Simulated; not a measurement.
# BeNi under pressure

All numbers below come from an electronic-structure code, DFT PBE, scalar-relativistic, plane waves, PAW. Settings: 420 eV cutoff, 16×16×16 k-mesh, Gaussian smearing of 0.10 eV, no spin polarisation.

Starting point, cell and atoms relaxed:

```xyz
2
Lattice="2.6111 0.0000 0.0000 0.0000 2.6111 0.0000 0.0000 0.0000 2.6111" Properties=species:S:1:pos:R:3 pbc="T T T"
Be    0.0000    0.0000    0.0000
Ni    1.3056    1.3056    1.3056
```

Cell and atoms are relaxed at each pressure within the symmetry of the start, at zero temperature, so transitions that lower the symmetry aren't seen. The k-mesh given is that at zero pressure and may differ at others. a, b and c are the lengths of the cell vectors above. ΔH is E + PV over the energy at zero pressure.

```
P (GPa) V (Å³/atom) V/V0  a (Å) b (Å) c (Å)  ΔH (eV/atom)
     -1         8.95  1.006  2.616  2.616  2.616        -0.056
      0         8.90  1.000  2.611  2.611  2.611         0.000
      1         8.85  0.995  2.606  2.606  2.606         0.055
      4         8.72  0.979  2.593  2.593  2.593         0.220
     12         8.40  0.944  2.561  2.561  2.561         0.647
     25         7.98  0.897  2.518  2.518  2.518         1.311
     50         7.40  0.831  2.455  2.455  2.455         2.508
     90         6.75  0.759  2.382  2.382  2.382         4.269
```

Cost: 8 of the runs behind this (inputs of 2 atoms) took 7 to 16 s of wall time each (median 13 s), on 1 to 2 threads of Arm Neoverse V1 (where recorded). Of these: PBE cell relaxation, 8.3 s on 2 threads. Some hosts were shared, so the times are rough. The program was a development build.
